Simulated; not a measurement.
## Relaxation of CdAg

Computed with an electronic-structure code, DFT PBE, scalar-relativistic, plane waves, PAW. (420 eV cutoff, 14×14×14 k-mesh, Gaussian smearing of 0.10 eV, no spin polarisation)

What was changed: relaxed at 25 GPa.

Other phases may be more stable at this pressure.

Command:

```bash
dft run input.yaml --threads 1 --pin off --max-ram 1331MiB --backend cpu --events-out ev --progress --plain --runs-dir out
```

Input:

```yaml
crystal:
  lattice:
    - [3.1735482252, 0.0, 0.0]
    - [0.0, 3.1735482252, 0.0]
    - [0.0, 0.0, 3.1735482252]
  atoms:
    - { symbol: Cd, position: [0.5, 0.5, 0.5] }
    - { symbol: Ag, position: [0.0, 0.0, 0.0] }
basis:
  ecutwfc: 420
kpoints:
  mp_grid: { grid: [14, 14, 14] }
hamiltonian:
  xc: pbe
scf:
  occupations: { method: gaussian, width: 0.1 }
output:
  forces: true
  stress: true
  eigenvalues: true
relax:
  adjacent_minimum: "off"
  f_tol: 0.008
  max_steps: 50
  cell: { stress_tol: 0.08, p_target: 25.0 }
```

F is the free energy. Steps run on the plane waves of an earlier cell, but the last one, and at times one on the way, on a freshly chosen basis, so a repeated geometry can differ a little in energy. The relaxation lowers the enthalpy F + PV at the target pressure, so F itself can rise.

Steps:

```json
{"step": "1", "F − F(1) (eV)": "0.0000", "largest force component (eV/Å)": "0.000", "V (Å³/atom)": "15.981", "P (GPa)": "25.19"}
{"step": "2", "F − F(1) (eV)": "-0.0123", "largest force component (eV/Å)": "0.000", "V (Å³/atom)": "16.021", "P (GPa)": "24.70"}
{"step": "3", "F − F(1) (eV)": "-0.0048", "largest force component (eV/Å)": "0.000", "V (Å³/atom)": "15.996", "P (GPa)": "25.00"}
{"step": "4", "F − F(1) (eV)": "-0.0048", "largest force component (eV/Å)": "0.000", "V (Å³/atom)": "15.996", "P (GPa)": "25.00"}
```

Relaxed structure:

```xyz
2
Lattice="3.1746 0.0000 0.0000 0.0000 3.1746 0.0000 0.0000 0.0000 3.1746" Properties=species:S:1:pos:R:3 pbc="T T T"
Cd    1.5873    1.5873    1.5873
Ag    0.0000    0.0000    0.0000
```

The structure is cubic, space group Pm-3m (No. 221). Conventional cell: a = 3.175 Å, b = 3.175 Å, c = 3.175 Å, α = 90.00°, β = 90.00°, γ = 90.00°. Around Cd (site symmetry m-3m) lie 8 Ag at 2.75 Å. Around Ag (site symmetry m-3m) lie 8 Cd at 2.75 Å.

The run converged. The run took of the order of 29 core-seconds.